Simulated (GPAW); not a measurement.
# PbO (Litharge) (P4/nmm) in GPAW: notebook

Runs on PbO (Litharge). Level: PBEsol. Tasks: band structure.

All numbers are computed with GPAW 26.7.0; they aren't measurements. Logs are shortened: lines on timing, memory, paths and dates and some standing lists are left out, and cuts for length are marked. The log counts tension as positive stress, the text compression.

### 1 The structure

Symmetry: P4/nmm, No. 129, tetragonal system. The conventional cell has a = 3.990 Å, b = 3.990 Å, c = 5.010 Å, α = 90.00°, β = 90.00°, γ = 90.00°. Pb (site symmetry 4mm) has 4 O at 2.33 Å as nearest neighbours. O (site symmetry -4m2) is surrounded by 4 Pb at 2.33 Å.

### 2 Band structure, PBEsol

File run.py:

```python
from ase import Atoms
from ase.dft.bandgap import bandgap
from ase.io import write
from ase.units import GPa
from gpaw import GPAW, PW, setup_paths

setup_paths.insert(0, '.')

atoms = Atoms(['Pb', 'Pb', 'O', 'O'],
              cell=[[3.99, 0.0, 0.0],
                    [0.0, 3.99, 0.0],
                    [0.0, 0.0, 5.01]],
              scaled_positions=[[0.5, 0.0, 0.76],
                                [0.0, 0.5, 0.24],
                                [0.5, 0.5, 0.0],
                                [0.0, 0.0, 0.0]],
              pbc=True)

calc = GPAW(mode=PW(800),
            xc='PBEsol',
            kpts={'size': (5, 5, 4), 'gamma': True},
            occupations={'name': 'fermi-dirac', 'width': 0.05},
            nbands=33,
            convergence={'density': 1e-05, 'energy': 1e-05},
            maxiter=150,
            txt='gpaw.txt')
atoms.calc = calc
energy = atoms.get_potential_energy()
forces = atoms.get_forces()
stress = atoms.get_stress()
calc.write('gs.gpw')
write('result.traj', atoms)
print(f'Energy: {energy:.6f} eV')
print('Forces (eV/A):')
print(forces.round(4))
print('Stress (GPa):', (stress / GPa).round(3))
print('Fermi level:', round(calc.get_fermi_level(), 4), 'eV')
print(f'Gap: {bandgap(calc)[0]:.4f} eV, direct: {bandgap(calc, direct=True)[0]:.4f} eV')

path = atoms.cell.bandpath('GXMGZRAZ,XR,MA', npoints=80, eps=1e-4)
bs_calc = calc.fixed_density(kpts=path, symmetry='off', nbands=50,
                             convergence={'bands': 'CBM+6.0', 'eigenstates': 1e-6}, txt='bands.txt')
bs = bs_calc.band_structure()
bs.write('bs.json')
print(f'Gap on the path: {bandgap(bs_calc)[0]:.4f} eV')
```

Potentials or basis: PAW data sets generated in the run's folder for this functional, pw.

Command:

```bash
> gpaw-setup -f PBEsol O Pb
> OMP_NUM_THREADS=1 python run.py
```

gpaw.txt:

```text
__  _  _
 | _ |_)|_||  |
 |__||  | ||/\| - 26.7.0

Input parameters:
  mode=PW(ecut=800.0),
  convergence={'density': 1e-05, 'energy': 1e-05},
  kpts=MonkhorstPack(size=(5, 5, 4), gamma=True),
  maxiter=150,
  nbands=33,
  occupations=Occupations(name='fermi-dirac', width=0.05),
  xc=XC(name='PBEsol')

Diagonalizing LCAO Hamiltonian
Converting LCAO to pw mode
   .---------.
  /|         |
 * |         |
 | |  Pb     |
 | |         |
 | |         |
 |Pb---------.
 |/    O    /
 O---------*

Atoms  # Å, Bohr magnetons
|   | symbol |        x |        y |        z |    initial magnetic moments |
|---|--------|----------|----------|----------|-----------------------------|
| 0 |     Pb | 1.995000 | 0.000000 | 3.807600 | ( 0.0000,  0.0000,  0.0000) |
| 1 |     Pb | 0.000000 | 1.995000 | 1.202400 | ( 0.0000,  0.0000,  0.0000) |
| 2 |      O | 1.995000 | 1.995000 | 0.000000 | ( 0.0000,  0.0000,  0.0000) |
| 3 |      O | 0.000000 | 0.000000 | 0.000000 | ( 0.0000,  0.0000,  0.0000) |

Unit cell  # Å
| periodic |        x |        y |        z |  lengths |    angles |
|----------|----------|----------|----------|----------|-----------|
|      yes | 3.990000 | 0.000000 | 0.000000 | 3.990000 | 90.000000 |
|      yes | 0.000000 | 3.990000 | 0.000000 | 3.990000 | 90.000000 |
|      yes | 0.000000 | 0.000000 | 5.010000 | 5.010000 | 90.000000 |

Number of symmetries: 8
Symmetry operations  # r_c * U_cc + t_c -> r_c
|   | kind |            matrix            |
|---|------|------------------------------|
| 0 |  E   |  1, 0, 0,  0, 1, 0,  0, 0, 1 |
| 1 |  σ   |  1, 0, 0,  0,-1, 0,  0, 0, 1 |
| 2 |  C2  |  0, 1, 0,  1, 0, 0,  0, 0,-1 |
| 3 |  S4  |  0, 1, 0, -1, 0, 0,  0, 0,-1 |
| 4 |  S4  |  0,-1, 0,  1, 0, 0,  0, 0,-1 |
| 5 |  C2  |  0,-1, 0, -1, 0, 0,  0, 0,-1 |
| 6 |  σ   | -1, 0, 0,  0, 1, 0,  0, 0, 1 |
| 7 |  C2  | -1, 0, 0,  0,-1, 0,  0, 0, 1 |

BZ-sampling:
  Number of BZ points: 100
  Number of IBZ points: 18

  Monkhorst-Pack size: [5, 5, 4]
  Monkhorst-Pack shift: [0.0, 0.0, 0.125]

K-points  # in reciprocal-cell coordinates
|     |                                coordinates |     weight |
|-----|--------------------------------------------|------------|
|   0 | (  0.00000000,   0.00000000,   0.00000000) | 0.01000000 |
|   1 | (  0.00000000,   0.00000000,   0.25000000) | 0.02000000 |
|   2 | (  0.00000000,   0.00000000,   0.50000000) | 0.01000000 |
|   3 | (  0.20000000,   0.00000000,   0.00000000) | 0.04000000 |
|   4 | (  0.20000000,   0.00000000,   0.25000000) | 0.08000000 |
|   5 | (  0.20000000,   0.00000000,   0.50000000) | 0.04000000 |
|   6 | (  0.20000000,   0.20000000,   0.00000000) | 0.04000000 |
|   7 | (  0.20000000,   0.20000000,   0.25000000) | 0.08000000 |
|   8 | (  0.20000000,   0.20000000,   0.50000000) | 0.04000000 |
|   9 | (  0.40000000,   0.00000000,   0.00000000) | 0.04000000 |
| ... |                                            |            |
|  17 | (  0.40000000,   0.40000000,   0.50000000) | 0.04000000 |

Plane wave coefficients: 4111
Cutoff: 800.0 eV

Spin-components: 1 (collinear spins)
Bands:           33
Projectors:      22
Spin-degeneracy: 2
Datatype:        complex128

Parallelization:
  kpt:    1
  domain: 1
  band:   1

Density:
  Valence electrons: 40.0
  Components: 1
  Grid points: [27 27 35]
  Charge: 0.0  # |e|

Potential:
  Grid points: [27 27 35]

species:
  Pb:
    name:    Lead
    Z:       82.0
    valence: 14
    core:    68
    charge:  0.0  # [|e|]
    compensation charges:
      type: gauss
      rc: 0.38  # [Å]
      lmax: 2
    cutoffs:
      filter: 2.36  # [Å]
      core: 2.43  # [Å]
    projectors
    | kind |    occ | energy [eV] | rcut [Å] |
    |------|--------|-------------|----------|
    |   6s |  2.000 |     -12.024 |    1.259 |
    |   6p |  2.000 |      -3.525 |    1.275 |
    |   5d | 10.000 |     -21.194 |    1.217 |
    |    s |        |      15.187 |    1.259 |
    |    p |        |      23.686 |    1.275 |
    |    d |        |       6.017 |    1.217 |

    Using partial waves for Pb as LCAO basis

  O:
    name:    Oxygen
    Z:       8.0
    valence: 6
    core:    2
    charge:  0.0  # [|e|]
    compensation charges:
      type: gauss
      rc: 0.21  # [Å]
      lmax: 2
    cutoffs:
      filter: 1.17  # [Å]
      core: 0.83  # [Å]
    projectors
    | kind |    occ | energy [eV] | rcut [Å] |
    |------|--------|-------------|----------|
    |   2s |  2.000 |     -23.808 |    0.688 |
    |   2p |  4.000 |      -8.972 |    0.598 |
    |    s |        |       3.404 |    0.688 |
    |    p |        |      18.239 |    0.598 |
    |    d |        |       0.000 |    0.619 |

    Using partial waves for O as LCAO basis

Reference energy: -1138313.922394  # eV

eigensolver:
  PPCG
  Converge bands: occupied
  niter=2

density mixing:
  MSR1-Mixer
  Pratt-step length: 0.05
  Maximum mixing coefficient: 0.75
  Old densities: 10
  SVD Regularization: 0.005
  Good broyden scale: 1.0
  Trust region scale: 1.0
  Backstep threshold: 4.0
  History deletion threshold: 6.0
  Fourier metric: weight=20.0, sigma=0.015

occupation numbers:
  Fermi-Dirac:
    width: 0.0500  # eV

poisson solver:
  ecut: 6400.0  # eV

xc functional:
  name: PBEsol with 2 nearest neighbor stencil

convergence criteria:
- Maximum integral of absolute [dens]ity change: 1e-05 electrons / valence electron
- Maximum [total energy] change in last 3 cyles: 1e-05 eV / valence electron
- Maximum integral of absolute [eigenst]ate change: 4e-08 eV^2 / valence electron
maximum number of iterations: 150

SCF iterations
|iter     | |      energy | eigst |  dens |
|---------|-|-------------|-------|-------|
|iter:   1| |  -27.656757 | +0.15 |       |
|iter:   2| |  -26.365409 | -1.21 | -0.98 |
|iter:   3| |  -23.880970 | -0.74 | -1.05 |
|iter:   4| |  -23.844986 | -2.74 | -1.52 |
|iter:   5| |  -23.833934 | -2.75 | -1.73 |
|iter:   6| |  -23.833976 | -3.80 | -2.56 |
|iter:   7| |  -23.834085c| -5.04 | -3.02 |
|iter:   8| |  -23.834084c| -5.49 | -3.65 |
|iter:   9| |  -23.834078c| -6.41 | -3.93 |
|iter:  10| |  -23.834078c| -7.64c| -4.46 |
|iter:  11| |  -23.834078c| -7.73c| -4.71 |
|iter:  12| |  -23.834078c| -8.11c| -5.50c|

Converged in 12 steps
Energy contributions relative to reference atoms: (reference = -1138313.922394)

Energy contributions:
  Kinetic:          37.754266
  Coulomb:         -37.747069
  Zero:              0.159147
  External:          0.000000
  Xc:              -24.000422
  Entropy:          -0.000000
  Spinorbit:         0.000000
  ----------------------------
  Free energy:     -23.834078
  Extrapolated:    -23.834078

dipole moment: (-27.970714, -27.970714, -28.171017)  # |e|*Ang

Fermi level: 6.203
Eigenvalues  # (at kpt = [0.000, 0.000, 0.000])
| band index |      eig [eV] | occ [0-2] |
|------------|---------------|-----------|
|          0 |       -12.758 |     2.000 |
|        ... |               |           |
|         12 |        -1.677 |     2.000 |
|         13 |        -1.250 |     2.000 |
|         14 |         1.203 |     2.000 |
|         15 |         1.203 |     2.000 |
|         16 |         3.761 |     2.000 |
|         17 |         3.831 |     2.000 |
[... 8 lines left out ...]
|         26 |        12.821 |     0.000 |
|         27 |        13.380 |     0.000 |
|        ... |               |           |
|         32 |        21.442 |     0.000 |

Gap: 1.545 eV
Transition (v -> c):
  (s=0, k=0, n=19, [0.00, 0.00, 0.00]) -> (s=0, k=15, n=20, [0.40, 0.40, 0.00])
Direct/indirect transitions are different
Direct gap: 2.331 eV
Transition at: (s=0, k=0, n=19, [0.00, 0.00, 0.00])

Forces  # eV/Ang
|        x |       y |        z |
|----------|---------|----------|
|  0.00000 | 0.00000 |  0.39591 |  # Pb   0
|  0.00000 | 0.00000 | -0.39591 |  # Pb   1
|  0.00000 | 0.00000 |  0.00000 |  # O    2
| -0.00000 | 0.00000 |  0.00000 |  # O    3

Stress tensor  # eV/Ang^3
|        x |        y |        z |
|----------|----------|----------|
| 0.009915 | 0.000000 | 0.000000 |
| 0.000000 | 0.009915 | 0.000000 |
| 0.000000 | 0.000000 | 0.009992 |

# Writing to gs.gpw (mode='')
```

Wall time 4.1 min (1 thread of Arm Neoverse V1, shared host); peak memory 0.6 GiB.

Results:

```
Free energy             : -23.8341 eV
Pressure                : -1.6 GPa
Largest force           : 0.396 eV/Å
Band gap along the path : 1.06 eV, indirect (least direct gap 2.07 eV)
```

Forces in eV/Å, atoms in the order of the input:
```
Pb   0.000  0.000  0.396
Pb   0.000  0.000 -0.396
O    0.000  0.000  0.000
O    0.000  0.000  0.000
```

Levels at the corners of the path, in eV from the valence-band top:
```csv
point,band 16,band 17,band 18,band 19,band 20,band 21,band 22,band 23,band 24,band 25
Γ,-4.26,-1.70,-1.63,-1.63,-0.01,2.32,5.45,5.49,5.49,6.50
X,-3.19,-2.98,-2.98,-1.68,-1.68,3.32,3.32,6.52,6.52,6.54
M,-3.41,-1.67,-1.67,-1.01,-1.01,1.06,1.06,5.16,5.16,7.77
Γ,-4.26,-1.70,-1.63,-1.63,-0.01,2.32,5.45,5.49,5.49,6.50
Z,-4.09,-1.74,-1.66,-1.66,-0.97,1.92,3.85,3.85,4.14,8.58
R,-3.69,-2.95,-2.95,-0.99,-0.99,3.01,3.01,6.17,6.17,7.27
A,-3.89,-2.27,-2.27,-1.01,-1.01,3.35,3.35,4.65,4.65,5.67
Z,-4.09,-1.74,-1.66,-1.66,-0.97,1.92,3.85,3.85,4.14,8.58
X,-3.19,-2.98,-2.98,-1.68,-1.68,3.32,3.32,6.52,6.52,6.54
R,-3.69,-2.95,-2.95,-0.99,-0.99,3.01,3.01,6.17,6.17,7.27
M,-3.41,-1.67,-1.67,-1.01,-1.01,1.06,1.06,5.16,5.16,7.77
A,-3.89,-2.27,-2.27,-1.01,-1.01,3.35,3.35,4.65,4.65,5.67
```

Caveat: spin-orbit coupling is left out, which moves the levels of the heavy elements.

### 3 Band structure, PBEsol

Edit run.py of step 2 so:

```diff
@@ -20,3 +20,3 @@
             xc='PBEsol',
-            kpts={'size': (5, 5, 4), 'gamma': True},
+            kpts={'size': (7, 7, 6), 'gamma': True},
             occupations={'name': 'fermi-dirac', 'width': 0.05},
```

Potentials or basis: PAW data sets generated in the run's folder for this functional, pw.

Command:

```bash
> gpaw-setup -f PBEsol O Pb
> OMP_NUM_THREADS=1 python run.py
```

Run time: 2.8 min. Hardware: 1 thread of Intel Xeon 6975P-C (Granite Rapids), shared host; peak memory 0.67 GiB.

The run converged. Its results:

| Property | Result |
| --- | --- |
| Free energy | -23.8344 eV |
| Pressure | -1.6 GPa |
| Largest force | 0.395 eV/Å |
| Band gap on the k mesh | 1.34 eV, indirect (least direct gap 2.27 eV) |
| Band gap along the path | 1.06 eV, indirect (least direct gap 2.07 eV) |

Forces on the atoms (eV/Å):
```
Pb   0.000  0.000  0.395
Pb   0.000  0.000 -0.395
O    0.000  0.000  0.000
O    0.000  0.000  0.000
```

Levels at the corners of the path, in eV from the valence-band top:
| point | band 17 | band 18 | band 19 | band 20 | band 21 | band 22 | band 23 | band 24 |
| --- | --- | --- | --- | --- | --- | --- | --- | --- |
| Γ | -1.70 | -1.63 | -1.63 | -0.01 | 2.32 | 5.45 | 5.49 | 5.49 |
| X | -2.98 | -2.98 | -1.68 | -1.68 | 3.32 | 3.32 | 6.52 | 6.52 |
| M | -1.66 | -1.66 | -1.01 | -1.01 | 1.06 | 1.06 | 5.16 | 5.16 |
| Γ | -1.70 | -1.63 | -1.63 | -0.01 | 2.32 | 5.45 | 5.49 | 5.49 |
| Z | -1.74 | -1.66 | -1.66 | -0.97 | 1.92 | 3.85 | 3.85 | 4.14 |
| R | -2.95 | -2.95 | -0.99 | -0.99 | 3.01 | 3.01 | 6.17 | 6.17 |
| A | -2.27 | -2.27 | -1.01 | -1.01 | 3.35 | 3.35 | 4.65 | 4.65 |
| Z | -1.74 | -1.66 | -1.66 | -0.97 | 1.92 | 3.85 | 3.85 | 4.14 |
| X | -2.98 | -2.98 | -1.68 | -1.68 | 3.32 | 3.32 | 6.52 | 6.52 |
| R | -2.95 | -2.95 | -0.99 | -0.99 | 3.01 | 3.01 | 6.17 | 6.17 |
| M | -1.66 | -1.66 | -1.01 | -1.01 | 1.06 | 1.06 | 5.16 | 5.16 |
| A | -2.27 | -2.27 | -1.01 | -1.01 | 3.35 | 3.35 | 4.65 | 4.65 |

Caveat: spin-orbit coupling is left out, which as a rule narrows the gap of such compounds by several tenths of an eV; the mesh misses the band edges, which the band path finds closer together.

### 4 Band structure, PBEsol, spin-orbit coupling, no magnetisation

Edit run.py of step 3 so:

```diff
@@ -1 +1,2 @@
+import numpy as np
 from ase import Atoms
@@ -5,2 +6,3 @@
 from gpaw import GPAW, PW, setup_paths
+from gpaw.spinorbit import soc_eigenstates
 
@@ -45 +47,7 @@
 print(f'Gap on the path: {bandgap(bs_calc)[0]:.4f} eV')
+
+soc = soc_eigenstates(bs_calc, theta=54.7, phi=45)
+np.savetxt('soc_bands.dat', soc.eigenvalues(), fmt='%.4f')
+mesh = soc_eigenstates('gs.gpw', theta=54.7, phi=45)
+np.savetxt('soc_mesh.dat', mesh.eigenvalues(), fmt='%.4f')
+print('Fermi level with spin-orbit coupling:', round(mesh.fermi_level, 4), 'eV')
```

Command:

```bash
> gpaw-setup -f PBEsol O Pb
> OMP_NUM_THREADS=1 python run.py
```

Run time: 2.8 min. Hardware: 1 thread of Intel Xeon 6975P-C (Granite Rapids), shared host; peak memory 0.76 GiB.

It converged, with:

```yaml
Free_energy: -23.8344 eV
Pressure: -1.6 GPa
Largest_force: 0.395 eV/Å
Band_gap_on_the_k_mesh: 1.23 eV, indirect (least direct gap 2.06 eV)
Band_gap_along_the_path: 0.98 eV, indirect (least direct gap 1.98 eV)
```

Forces in eV/Å, atoms in the order of the input:
```
Pb   0.000  0.000  0.395
Pb   0.000  0.000 -0.395
O    0.000  0.000  0.000
O    0.000  0.000  0.000
```

Levels at the corners of the path, in eV from the valence-band top:
| point | band 36 | band 37 | band 38 | band 39 | band 40 | band 41 | band 42 | band 43 | band 44 | band 45 |
| --- | --- | --- | --- | --- | --- | --- | --- | --- | --- | --- |
| Γ | -1.68 | -1.52 | -1.52 | 0.00 | 0.00 | 2.08 | 2.08 | 3.93 | 3.93 | 5.09 |
| X | -2.91 | -1.69 | -1.69 | -1.69 | -1.69 | 3.15 | 3.15 | 3.15 | 3.15 | 5.77 |
| M | -1.72 | -1.00 | -1.00 | -1.00 | -1.00 | 0.98 | 0.98 | 0.98 | 0.98 | 5.08 |
| Γ | -1.68 | -1.52 | -1.52 | 0.00 | 0.00 | 2.08 | 2.08 | 3.93 | 3.93 | 5.09 |
| Z | -1.72 | -1.54 | -1.54 | -0.98 | -0.98 | 1.57 | 1.57 | 3.44 | 3.44 | 3.77 |
| R | -2.93 | -1.01 | -1.01 | -1.01 | -1.01 | 2.87 | 2.87 | 2.87 | 2.87 | 5.65 |
| A | -2.29 | -1.00 | -1.00 | -1.00 | -1.00 | 3.08 | 3.08 | 3.08 | 3.08 | 4.60 |
| Z | -1.72 | -1.54 | -1.54 | -0.98 | -0.98 | 1.57 | 1.57 | 3.44 | 3.44 | 3.77 |
| X | -2.91 | -1.69 | -1.69 | -1.69 | -1.69 | 3.15 | 3.15 | 3.15 | 3.15 | 5.77 |
| R | -2.93 | -1.01 | -1.01 | -1.01 | -1.01 | 2.87 | 2.87 | 2.87 | 2.87 | 5.65 |
| M | -1.72 | -1.00 | -1.00 | -1.00 | -1.00 | 0.98 | 0.98 | 0.98 | 0.98 | 5.08 |
| A | -2.29 | -1.00 | -1.00 | -1.00 | -1.00 | 3.08 | 3.08 | 3.08 | 3.08 | 4.60 |

Caveat: spin-orbit coupling was added after a scalar SCF, so levels and gaps hold it while energy, forces, pressure and moments don't; this program's spin-orbit splittings come out too wide for heavy elements; the mesh misses the band edges, which the band path finds closer together.

### 5 Overview

| spin | k mesh | spin axis theta (degrees) | spin axis phi (degrees) | soc after scf | gap on the mesh (eV) | pressure (GPa) | largest force (eV/Å) |
| --- | --- | --- | --- | --- | --- | --- | --- |
| off | 5 × 5 × 4 | - | - | - | - | -1.6 | 0.40 |
| off | 7 × 7 × 6 | - | - | - | 1.34 | -1.6 | 0.40 |
| SOC, no magnetisation | 7 × 7 × 6 | 54.7 | 45 | second variation | 1.23 | -1.6 | 0.40 |

Alike in all rows: task band structure; level PBEsol; potentials or basis PAW data sets generated in the run's folder for this functional, pw; cell as given; cutoff (eV) 800; smearing fermi-dirac 0.05 eV.

Caveats: the mesh misses the band edges, which the band path finds closer together (some runs); spin-orbit coupling is left out, which moves the levels of the heavy elements (some runs); spin-orbit coupling is left out, which as a rule narrows the gap of such compounds by several tenths of an eV (some runs); spin-orbit coupling was added after a scalar SCF, so levels and gaps hold it while energy, forces, pressure and moments don't (some runs); this program's spin-orbit splittings come out too wide for heavy elements (some runs).

Total energies depend on the potentials used, so only differences within one code and one set of settings carry meaning.
